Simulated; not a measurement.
# NbN: a vibration from a frozen displacement

Method: DFT PBE, scalar-relativistic, plane waves, PAW. Cutoff 420 eV, Γ-centred 18×18×10 k-points, Gaussian smearing of 0.15 eV. No spin polarisation. Energies are free energies at this smearing, counted from the undisturbed cell; pressure is positive in compression.

The undisturbed cell (relaxed at this level; this form isn't the usual structure):

```
Nb N
1.0
     2.98333    0.00000    0.00000
    -1.49166    2.58364    0.00000
     0.00000    0.00000    5.56874
Nb N
2 2
Cartesian
  0.0000 1.7224 1.3922
  1.4917 0.8612 4.1766
  0.0000 0.0000 0.0000
  0.0000 0.0000 2.7844
```

Every N atom is moved by x along the Cartesian unit vector (0.577, 0.577, 0.577); the cell and all other atoms stay fixed. The cell's volume is 42.92 Å³; the moved atoms weigh 28.014 u together and the others 185.813 u. Some rows repeat others by symmetry and weren't run.

```csv
x (Å),ΔE (meV/cell),total force on the moved atoms along the move (eV/Å),pressure (GPa)
-0.1000,111.34,2.2563,1.5909
-0.0875,84.97,1.9623,1.2196
-0.0750,62.26,1.6730,0.8981
-0.0500,27.55,1.1060,0.4039
-0.0250,6.87,0.5501,0.1075
0.0000,0.00,0.0000,0.0088
0.0250,6.87,-0.5501,0.1075
0.0500,27.55,-1.1060,0.4039
0.0750,62.26,-1.6730,0.8981
0.0875,84.97,-1.9623,1.2196
0.1000,111.34,-2.2563,1.5909
```

Q: What frequency belongs to this motion?

A: The force constant is k = −dF/dx = 22.004 eV/Å², from the parabola through x = -0.0250, 0 and 0.0250. In every cell the moved atoms swing against the rest, so the mass is μ = m₁m₂/(m₁ + m₂) = 24.344 u, and ν̃ = 521.5 cm⁻¹ × √(|k|/μ) = 496 cm⁻¹. The pattern needn't be a normal mode: ν̃² is then a weighted mean of the squared nonzero frequencies at the zone centre of this cell, so it lies between the lowest and the highest of them.

Q: How far does the harmonic law reach?

A: At x = -0.100 Å, kx²/2 = 110.02 meV against the computed 111.34 meV (+1.2 %): the well is still close to harmonic there.

Q: The pressure changes with x². What does that say about the frequency under compression?

A: With E = k(V)x²/2, k ∝ V^(−2γ) and x scaling with the cell as V^(1/3), P − P0 = −∂E/∂V = (2γ − 2/3) ΔE/V. At x = 0.0500 Å, V(P − P0) = 42.92 × 0.39505 / 160.2 eV = 105.84 meV and ΔE = 27.55 meV, so γ = 1/3 + V(P − P0)/(2ΔE) = 2.25. This is the Grüneisen parameter of the motion under uniform scaling of the cell: shrinking the cell evenly by 1 % in volume raises the frequency by about 2.25 %.

In a metal these slopes depend on the k mesh and the smearing.

Cost: 6 runs of about 3.2 core-minutes in all, on AMD EPYC 9R45 (Zen 5) (shared hosts).